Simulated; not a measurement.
Space group P4/mmm (No. 123). a = 4.051 Å, b = 4.051 Å, c = 4.216 Å, α = 90.00°, β = 90.00°, γ = 90.00°
```tsv
atom	site	symmetry	x	y	z
Ba	1a	4/mmm	0.0000	0.0000	0.0000
Fe	1d	4/mmm	0.5000	0.5000	0.5000
O	2e	mmm.	0.5000	0.0000	0.5000
F	1c	4/mmm	0.5000	0.5000	0.0000
```

Equation of state of this BaFeO2F structure (not necessarily the ground state), with shape and atoms relaxed at each volume where symmetry leaves them free. Theory: DFT PBE+U, scalar-relativistic, plane waves, PAW.

Plane waves to 420 eV, a k mesh through Γ of 10×10×8 on the computed 5-atom cell and Gaussian smearing (0.01 eV); U_eff Fe 5.30 eV on the d shells (Löwdin-orthogonalised atomic orbitals); collinear spin.

```csv
V (Å³/atom),E − E(largest V) (meV/atom),P (GPa),gap on mesh (eV)
12.175,49.79,19.60,0.00
12.590,6.53,13.63,0.00
13.006,-21.62,8.31,0.00
13.421,-37.17,3.81,0.11
13.836,-41.98,-0.01,0.19
14.251,-37.65,-3.23,0.25
14.666,-25.72,-5.93,0.30
15.219,0.00,-8.86,0.29
```

Problem. Fit a third-order Birch–Murnaghan equation to E(V).

Solution. V0 = 13.84 Å³/atom, B0 = 116 GPa, B0' = 4.6.

The state reached may not be the lowest one. Spin-orbit coupling is left out, which matters for the bands of heavy elements. The cell holds one magnetic atom, so it can only be ferromagnetic; an antiferromagnetic order may lie lower.

Cost: 8 runs of about 21 core-minutes in all, on Arm Neoverse V2 (shared hosts).